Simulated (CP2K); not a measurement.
Te2Pd (Merenskyite): single point with PBE

Crystal: Te2Pd (Merenskyite).

```
CELL_PARAMETERS angstrom
4.03650 0.00000 0.00000
-2.01825 3.49571 0.00000
0.00000 0.00000 5.12620
ATOMIC_POSITIONS crystal
Te 0.67787 0.33450 0.74530
Te 0.33847 0.65517 0.25747
Pd 0.99733 0.99534 0.00902
```

The cell isn't the ideal one: atoms moved at random, drawn with an rms of 0.05 Å.

```yaml
Program: CP2K 2026.2
Task: single point
Functional: PBE
Potentials_or_basis: POTENTIAL_UZH Te GTH-PBE-q6, Pd GTH-PBE-q18; TZVP-MOLOPT-PBE-GTH basis
Density_cutoff: 6803 eV
k_mesh: 8 × 8 × 5
Occupations: fermi-dirac, width 0.05 eV
Spin: no spin polarisation
```

```json
{
  "Pressure": "8.3 GPa",
  "Largest force": "1.173 eV/Å",
  "Band gap on the k mesh": "none (metal or under the smearing width)",
  "Mulliken charges": "Te +0.37, +0.38; Pd -0.76 e",
  "Hirshfeld charges": "Te -0.11; Pd +0.22 e"
}
```

Forces in eV/Å, atoms in the order of the input:
```
Te  -0.241 -0.083 -0.738
Te  -0.291  0.127  1.129
Pd   0.531 -0.044 -0.390
```

Stress tensor (GPa, compression positive):
```
 8.25  0.14 -0.11
 0.14  9.17  0.57
-0.11  0.57  7.40
```

Levels at points of the mesh, in eV from the Fermi level:
| k point | band 12 | band 13 | band 14 | band 15 | band 16 | band 17 | band 18 | band 19 |
| --- | --- | --- | --- | --- | --- | --- | --- | --- |
| (0.00, 0.00, 0.00) | -2.36 | -0.30 | -0.14 | 0.68 | 0.83 | 1.82 | 3.33 | 5.21 |
| (0.00, 0.50, 0.00) | -3.28 | -3.23 | -2.99 | -2.45 | 0.16 | 2.32 | 3.92 | 5.97 |
| (0.50, 0.00, 0.00) | -3.25 | -3.21 | -3.06 | -2.45 | 0.04 | 2.36 | 3.92 | 5.98 |
| (0.50, 0.50, 0.00) | -3.23 | -3.20 | -3.06 | -2.45 | 0.04 | 2.37 | 3.92 | 5.98 |

Run time: 45 s on 1 thread of Arm Neoverse V2 (shared host), peak memory 0.42 GiB.

Caveat: Mulliken charges move with the basis; the cell's inner coordinates are idealised or old, which leaves forces on the atoms; the basis of atomic orbitals isn't converged, which shifts pressures, moduli and gaps. Spin-orbit coupling is left out, which matters for the levels of Te.
